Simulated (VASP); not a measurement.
The system is ZrO2.

```
Zr O
1.0
     5.26000    0.00000    0.00000
     0.00000    5.06800    0.00000
     0.00000    0.00000    5.07700
Zr O
4 8
Direct
  0.53000 0.73300 0.25000
  0.47000 0.26700 0.75000
  0.03000 0.26700 0.25000
  0.97000 0.73300 0.75000
  0.72900 0.46300 0.50000
  0.27100 0.53700 0.00000
  0.22900 0.53700 0.50000
  0.77100 0.46300 0.00000
  0.86100 0.93200 0.39400
  0.13900 0.06800 0.89400
  0.36100 0.06800 0.39400
  0.63900 0.93200 0.89400
```

Measurements of this composition are mostly on another form, of space group No. 14.

| Item | Value |
| --- | --- |
| Program | VASP 6.6.1 |
| Task | relaxation of cell and atoms |
| Functional | BLYP |
| Dispersion | D3 |
| Potentials or basis | VASP PAW PBE potentials, release 64 (Zr_sv, O) |
| Cutoff | 600 eV |
| k mesh | 5 × 5 × 5 |
| Occupations | fermi-dirac, width 0.05 eV |
| Spin | no spin polarisation |

At the start: pressure 8.2 GPa; volume 11.28 Å³/atom.

Question: Where does the relaxation end?

Answer: Over 17 steps the energy falls by 11.9 meV/atom and the volume is 11.70 Å³/atom (+3.8 %); space group Pca2_1 (No. 29, to 0.05 Å).

The path:
```
step  energy change (eV)  largest force (eV/Å)  pressure (GPa)  volume (Å³)
   1              0.0000                0.2742            8.21       135.34
   2              0.0802                0.2157           -9.58       146.98
   3             -0.1287                0.1982           -0.37       140.31
   4             -0.1288                0.1994           -0.20       140.21
   5             -0.1373                0.1234            0.05       140.15
   6             -0.1382                0.1861            0.20       140.12
   7             -0.1417                0.0784           -0.12       140.37
   8             -0.1418                0.0623           -0.10       140.34
   9             -0.1428                0.0261            0.12       140.25
  10             -0.1428                0.0185            0.20       140.20
  11             -0.1430                0.0211           -0.18       140.49
  12             -0.1430                0.0200           -0.08       140.41
  13             -0.1430                0.0198           -0.06       140.39
  14             -0.1432                0.0148           -0.03       140.39
  15             -0.1433                0.0150            0.02       140.40
  16             -0.1433                0.0250           -0.01       140.43
  17             -0.1433                0.0099           -0.02       140.42
```

Final structure:
```cif
data_structure
_symmetry_space_group_name_H-M 'P 1'
_symmetry_Int_Tables_number 1
_cell_length_a 5.3493
_cell_length_b 5.1026
_cell_length_c 5.1445
_cell_angle_alpha 90.000
_cell_angle_beta 90.000
_cell_angle_gamma 90.000
_cell_volume 140.42
loop_
_atom_site_label
_atom_site_type_symbol
_atom_site_fract_x
_atom_site_fract_y
_atom_site_fract_z
_atom_site_occupancy
Zr1 Zr 0.53312 0.73354 0.24985 1
Zr2 Zr 0.46688 0.26646 0.74985 1
Zr3 Zr 0.03312 0.26646 0.24985 1
Zr4 Zr 0.96688 0.73354 0.74985 1
O1 O 0.72721 0.46373 0.49986 1
O2 O 0.27279 0.53627 0.99986 1
O3 O 0.22721 0.53627 0.49986 1
O4 O 0.77279 0.46373 0.99986 1
O5 O 0.86525 0.93498 0.39429 1
O6 O 0.13475 0.06502 0.89429 1
O7 O 0.36525 0.06502 0.39429 1
O8 O 0.63475 0.93498 0.89429 1
```

Caveat: the PAW data sets were made with another functional, which shifts forces and pressure a little.

Cost: the BLYP+D3 cell relaxation behind this (12 atoms in its input) took 21 min of wall time on one MPI rank of Intel Xeon 6975P-C (Granite Rapids). Launch command: `mpirun -np 1 vasp_std > vasp.out`. The host was shared with other jobs.
